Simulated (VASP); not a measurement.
Crystal: Te2Pd.

```xyz
3
Lattice="4.0365 0.0000 0.0000 -2.0183 3.4957 0.0000 0.0000 0.0000 5.1262" Properties=species:S:1:pos:R:3 pbc="T T T"
Te    0.0000    2.3305    1.2815
Te    2.0183    1.1652    3.8446
Pd    0.0000    0.0000    0.0000
```

| Property | Result |
| --- | --- |
| Program | VASP 6.6.1 |
| Task | relaxation of cell and atoms |
| Functional | PBEsol |
| Dispersion | D3(BJ) |
| Potentials or basis | VASP PAW PBE potentials, release 64 (Te, Pd) |
| Cutoff | 520 eV |
| k mesh | 6 × 6 × 4 |
| Occupations | gaussian, width 0.02 eV |
| Spin | no spin polarisation |

At the start: pressure -1.1 GPa; volume 24.11 Å³/atom.

**Question.** How do energy, volume and symmetry change on relaxing?

**Answer.** Over 12 steps the energy falls by 34.0 meV/atom and the volume is 22.81 Å³/atom (-5.4 %); space group P-3m1 (No. 164, to 0.05 Å).

The path:
```csv
step,energy change (eV),largest force (eV/Å),pressure (GPa),volume (Å³)
1,0.0000,0.7611,-1.15,72.33
2,-0.0578,0.5661,-0.19,70.54
3,-0.0905,0.2458,1.93,67.76
4,-0.0791,0.3369,-2.90,70.01
5,-0.1015,0.0346,-0.23,68.67
6,-0.1015,0.0293,-0.26,68.69
7,-0.1019,0.0142,-0.12,68.48
8,-0.1019,0.0121,-0.13,68.48
9,-0.1018,0.0202,0.20,68.31
10,-0.1019,0.0012,0.01,68.41
11,-0.1019,0.0004,0.00,68.42
12,-0.1019,0.0000,0.00,68.42
```

Final structure:
```yaml
crystal:
  lattice:
    - [3.98965, 0.00000, 0.00000]
    - [-1.99482, 3.45513, 0.00000]
    - [0.00000, 0.00000, 4.96331]
  atoms:
    - { symbol: Te, position: [0.33333, 0.66667, 0.27331] }
    - { symbol: Te, position: [0.66667, 0.33333, 0.72669] }
    - { symbol: Pd, position: [0.00000, 0.00000, 0.00000] }
```

Caveat: the PAW data sets were made with another functional, which shifts forces and pressure a little; pairwise dispersion overbinds metals, which lowers pressure and volume.

Time and hardware: the PBEsol+D3(BJ) cell relaxation behind this (3 atoms in its input) took 1.7 min (wall time) on one MPI rank of Intel Xeon 6975P-C (Granite Rapids). Launch command: `mpirun -np 1 vasp_std > vasp.out`. The host was shared with other jobs, which can slow a run.
